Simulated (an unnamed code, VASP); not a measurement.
**ZnO: VASP beside the unnamed code**

Contents of INCAR:

```
SYSTEM = ZnO
ALGO = Normal
EDIFF = 1E-6
ENCUT = 520
GGA = PE
ISIF = 2
ISMEAR = 0
LASPH = .True.
LCHARG = .False.
LREAL = .False.
LWAVE = .False.
NBANDS = 26
NELM = 100
PREC = Accurate
SIGMA = 0.05
```

The input KPOINTS:

```
k-points
0
Gamma
  9 9 6
  0 0 0
```

POSCAR

```
ZnO
1.0
    3.2790867922      0.0000000000      0.0000000000
   -1.6395433961      2.8397724632      0.0000000000
    0.0000000000      0.0000000000      5.2928719384
Zn O
2 2
Direct
    0.2747804458      0.6666666667      0.0017351411
    0.7252195542      0.3333333333      0.5012266207
    0.3803326631      0.6666666667      0.3759524655
    0.6196673369      0.3333333333      0.8852857727
```

Input for the unnamed code:

```yaml
crystal:
  lattice:
    - [3.2790867922, 0.0, 0.0]
    - [-1.6395433961, 2.8397724632, 0.0]
    - [0.0, 0.0, 5.2928719384]
  atoms:
    - { symbol: Zn, position: [0.2747804458, 0.6666666667, 0.0017351411] }
    - { symbol: Zn, position: [0.7252195542, 0.3333333333, 0.5012266207] }
    - { symbol: O, position: [0.3803326631, 0.6666666667, 0.3759524655] }
    - { symbol: O, position: [0.6196673369, 0.3333333333, 0.8852857727] }
basis:
  ecutwfc: 520.0
kpoints:
  mp_grid: { grid: [9, 9, 6] }
hamiltonian:
  xc: pbe
scf:
  occupations: { method: gaussian, width: 0.05 }
output:
  forces: true
  stress: true
  eigenvalues: true
```

Change from the starting cell: mode 4 frozen in at -0.192 Å and mode 12 at -0.025 Å (largest displacements).

Alike in both runs: task single point; functional PBE; k mesh 9 × 9 × 6; occupations gaussian, width 0.05 eV; no spin polarisation.

|  | VASP | unnamed code |
| --- | --- | --- |
| version | VASP 6.6.1 | unnamed code |
| potentials or method | VASP PAW PBE potentials, release 64 (Zn, O) | scalar-relativistic, plane waves, PAW |
| plane-wave cutoff (eV) | 520 | 520 |
| valence electrons in the cell | 36 | 36 |

```tsv
	VASP	unnamed code	unnamed code less VASP
gap on the k mesh at the Fermi level (eV)	0.70	0.72	+0.017
least direct gap on the mesh (eV)	0.70	0.72	+0.017
pressure (GPa)	0.1	-0.8	-0.89
largest component of the traceless stress (GPa)	0.61	0.57	-0.040
rms of the force components (eV/Å)	0.232	0.228	-0.0038
```

Atom by atom the forces differ by 0.010 eV/Å (rms over components). With one functional, cell and mesh, what is left measures potentials, basis and numerics.

Time and hardware:

|  | VASP | unnamed code |
| --- | --- | --- |
| wall time | not given | 16 s |
| run on | 1 core | 1 thread |
| processor | Intel Xeon Platinum 8488C (Sapphire Rapids) | Intel Xeon 6975P-C (Granite Rapids) |
| launch command | `mpirun -np 1 vasp_std > vasp.out` | `dft run input.yaml --threads 1 --pin off --max-ram 2048MiB --backend cpu --events-out ev --progress --plain --runs-dir out` |

Each run was timed once on a host shared with other jobs, which can slow it. A time includes anything else that the run computed. The unnamed code was a development build. These times show the scale of the cost.
